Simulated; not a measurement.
## CaSiO3 — field gradients at the nuclei

The cell is an entry of the Crystallography Open Database (COD) whose atoms were relaxed with PBE, the cell held.

```xyz
30
Lattice="6.6501 0.0000 0.0000 1.5945 6.5044 0.0000 1.0594 3.0805 8.7093" Properties=species:S:1:pos:R:3 pbc="T T T"
Ca    6.1089    4.9212    0.0023
Ca    3.1951    4.6636    8.7070
Ca    5.6424    7.0214    2.9229
Ca    3.6616    2.5635    5.7864
Ca    6.8628    2.8264    3.0648
Ca    2.4412    6.7585    5.6445
Si    4.1180    4.0272    2.6275
Si    5.1860    5.5577    6.0818
Si    2.6947    4.7679    0.1359
Si    6.6093    4.8170    8.5734
Si    2.3543    6.3497    2.5675
Si    6.9497    3.2352    6.1418
O     4.4173    2.7268    3.5234
O     4.8867    6.8581    5.1859
O     5.5118    4.7892    2.2963
O     3.7922    4.7957    6.4130
O     3.3392    3.6227    1.1977
O     5.9648    5.9622    7.5116
O     2.7529    7.0561    7.8766
O     6.5511    2.5288    0.8327
O     4.9088    8.7537    8.1859
O     4.3952    0.8311    0.5235
O     1.7201    5.6749    1.1831
O     7.5839    3.9100    7.5262
O     7.8974    6.9875    3.5531
O     1.4066    2.5974    5.1562
O     1.8680    0.9747    2.2408
O     7.4360    8.6102    6.4685
O     3.0402    5.0597    3.3872
O     6.2638    4.5252    5.3221
```

Atoms are numbered from 1 in the order listed; like atoms form one site, named after its first atom.

Level of theory: DFT, PBE, plane waves and PAW, scalar-relativistic, 420 eV cutoff, Γ-centred 3×3×3 k-points, Fermi–Dirac smearing 0.02 eV.

Conventions: |V_zz| ≥ |V_yy| ≥ |V_xx|, η = (V_xx − V_yy)/V_zz, C_Q = eQV_zz/h.

⁴³Ca: I = 7/2, Q = -40.80 mb; ¹⁷O: I = 5/2, Q = -25.58 mb. Q values from Pyykkö, Mol. Phys. 116, 1328 (2018).

```csv
site,atoms (order as listed),first shell,V_zz (10²¹ V/m²),η,C_Q (MHz)
Ca1,"1, 2",8 O at 2.34–2.66 Å,3.42,0.67,-3.37
Ca3,"3, 4",6 O at 2.32–2.44 Å,2.26,0.74,-2.23
Ca5,"5, 6",7 O at 2.27–2.89 Å,-4.17,0.95,4.11
Si7,"7, 8",4 O at 1.61–1.68 Å,3.20,0.63,–
Si9,"9, 10",4 O at 1.60–1.69 Å,-4.32,0.93,–
Si11,"11, 12",4 O at 1.61–1.68 Å,3.11,0.42,–
O13,"13, 14",1 Si at 1.61 Å; also 3 Ca at 2.32–2.49 Å,4.18,0.36,-2.58
O15,"15, 16",1 Si at 1.62 Å; also 3 Ca at 2.32–2.50 Å,4.53,0.27,-2.80
O17,"17, 18","2 Si at 1.68–1.69 Å, angle 123°; also 2 Ca at 2.65–3.28 Å",7.22,0.73,-4.46
O19,"19, 20","1 Si at 1.60 Å, 1 Ca at 2.27 Å; also 2 Ca at 2.57 Å",4.56,0.25,-2.82
O21,"21, 22",1 Si at 1.61 Å; also 3 Ca at 2.44–2.47 Å,4.57,0.04,-2.83
O23,"23, 24","2 Si at 1.67–1.69 Å, angle 121°; also 1 Ca at 2.66 Å",7.12,0.83,-4.40
O25,"25, 26",1 Si at 1.61 Å; also 3 Ca at 2.34–2.46 Å,3.77,0.43,-2.33
O27,"27, 28",1 Si at 1.62 Å; also 3 Ca at 2.33–2.62 Å,4.31,0.19,-2.67
O29,"29, 30","2 Si at 1.67–1.68 Å, angle 121°; also 2 Ca at 2.89–3.29 Å",6.93,0.68,-4.28
```

At O13, O15, O21, O25 and O27 V_zz points along its bond to Si (within 10°) in each case. At O17 and O29 V_zz runs parallel to the line that joins its two neighbours (within 3°) in each case. At O19 V_zz points along the shorter of its two bonds, to Si (within 3°).

Si has no stable isotope with a ground-state quadrupole moment in the table, so no C_Q is given.

Where η is near 1 the sign of V_zz means little.

The run behind this (30 atoms in its input) took 56 s on 4 threads of Intel Xeon Platinum 8375C (Ice Lake). Launch command: `dft run input.yaml --threads 4 --pin off --max-ram 8192MiB --backend cpu --events-out ev --progress --plain --runs-dir out`. The host was shared, and the program was a development build.
